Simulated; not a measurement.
# Ba3Nb2ZnO9: ¹³⁵Ba NMR of the central transition

Cell: a computed structure from the Materials Project (it need not be an observed phase), taken as it stands.

Space group P-3m1 (No. 164); a = 5.8714, c = 7.2118 Å, γ = 120.00°.

```
site  Wyckoff  site symmetry       x       y       z
 Ba1       2d            3m.  0.6667  0.3333  0.3345
 Ba3       1a           -3m.  0.0000  0.0000  0.0000
  Nb       2d            3m.  0.3333  0.6667  0.1773
  Zn       1b           -3m.  0.0000  0.0000  0.5000
  O7       6i            .m.  0.8280  0.1720  0.6755
 O13       3e          .2/m.  0.5000  0.0000  0.0000
```

One atom of each set is listed.

Computed with an electronic-structure code: DFT, PBE, plane waves and PAW, scalar-relativistic, 420 eV cutoff, Γ-centred 5×5×3 k-points, Fermi–Dirac smearing 0.02 eV.

¹³⁵Ba has I = 3/2 and Q = 153.0 mb (Pyykkö 2018); at 14.1 T its Larmor frequency is ν₀ = 60.0 MHz (from the bare nuclear moment; shielding lowers the observed one by a per cent or two). Only the quadrupole interaction is simulated: positions count from each site's isotropic chemical shift, and J coupling is left out, as are shift anisotropy and dipolar coupling, which fast spinning averages.

(1) Give C_Q, η, the quadrupolar product P_Q = |C_Q|(1 + η²/3)^½, the second-order isotropic shift and the breadth of the pattern (fast magic-angle spinning) for each Ba site.

Results:

(1) 

```
site          first shell  C_Q (MHz)     η  P_Q (MHz)  δ_QIS (ppm)  breadth (kHz)
 Ba1  12 O at 2.94–2.96 Å       1.68  0.00       1.68        -19.6           2.52
 Ba3  12 O at 2.92–2.94 Å      -1.57  0.00       1.57        -17.2           2.21
```

δ_QIS = −(ν_Q²/30ν₀²)[I(I+1) − 3/4](1 + η²/3) × 10⁶ ppm with ν_Q = 3|C_Q|/[2I(2I−1)]; it falls as 1/B₀² in ppm, and the breadth as 1/B₀ in kHz.

An axis of threefold or higher order runs through Ba1 and Ba3, so V_zz lies along it and η is zero.

The largest force is 0.5 eV/Å, so the atoms aren't at the calculated equilibrium and relaxing them would move these values. Without spin–orbit coupling (the program notes it for Ba) the gradients can shift by some per cent, and by up to a factor of two, as the program warns.

Time and hardware: the run behind this (15 atoms in its input) needed 30 s (wall time) on one thread of Arm Neoverse V1. The command was `dft run input.yaml --threads 1 --pin off --max-ram 2560MiB --backend cpu --events-out ev --progress --plain --runs-dir out`. The host was shared with other jobs. The program was a development build.
